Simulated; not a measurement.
Wanted: the native input for a run.

- Task: single point
- Functional: PBEsol
- Potentials or basis: built-in PAW
- Cutoff: 420 eV (not typed: the program's choice for these potentials)
- k mesh: 10 × 10 × 6
- Occupations: fermi-dirac, width 0.05 eV
- Spin: no spin polarisation

The system is TaW.

```
CELL_PARAMETERS angstrom
1.61413 -2.30703 0.00000
1.61413 2.30703 0.00000
0.00000 0.00000 4.52140
ATOMIC_POSITIONS crystal
W 0.50568 0.51184 0.51071
Ta 0.00228 0.00862 0.00728
```

The cell comes from a database or a generator and needn't be the stable form of this composition.

The cell isn't the ideal one: atoms moved at random, drawn with an rms of 0.05 Å.

The input as run:

input.yaml

```yaml
crystal:
  lattice:
    - [1.61412879, -2.3070255, 0.0]
    - [1.61412879, 2.3070255, 0.0]
    - [0.0, 0.0, 4.52139841]
  atoms:
    - { symbol: W, position: [0.505684, 0.511842, 0.510714] }
    - { symbol: Ta, position: [0.00228, 0.008619, 0.00728] }
hamiltonian:
  xc: pbesol
  pseudopotentials: { kind: paw }
kpoints:
  mp_grid: { grid: [10, 10, 6] }
scf:
  occupations: { method: fermi_dirac, width: 0.05 }
output:
  forces: true
  stress: true
  eigenvalues: true
```

Potentials or basis: built-in PAW.

The run is started by

```sh
$ dft run input.yaml --threads 2 --pin off --max-ram 5632MiB --backend cpu --events-out ev --progress --plain --runs-dir out
```

Results of the run:

| Item | Value |
| --- | --- |
| Pressure | -5.0 GPa |
| Largest force | 0.204 eV/Å |
| Band gap on the k mesh | none (metal or under the smearing width) |

Caveat: the PAW data sets come from PBE, with cores solved anew for the run's functional, which leaves a small shift of forces and pressure.

Wall time 5.1 s on 2 threads of Intel(R) Xeon(R) Platinum 8375C CPU @ 2.90GHz (Ice Lake), with other jobs on the host, peak memory 0.53 GiB.
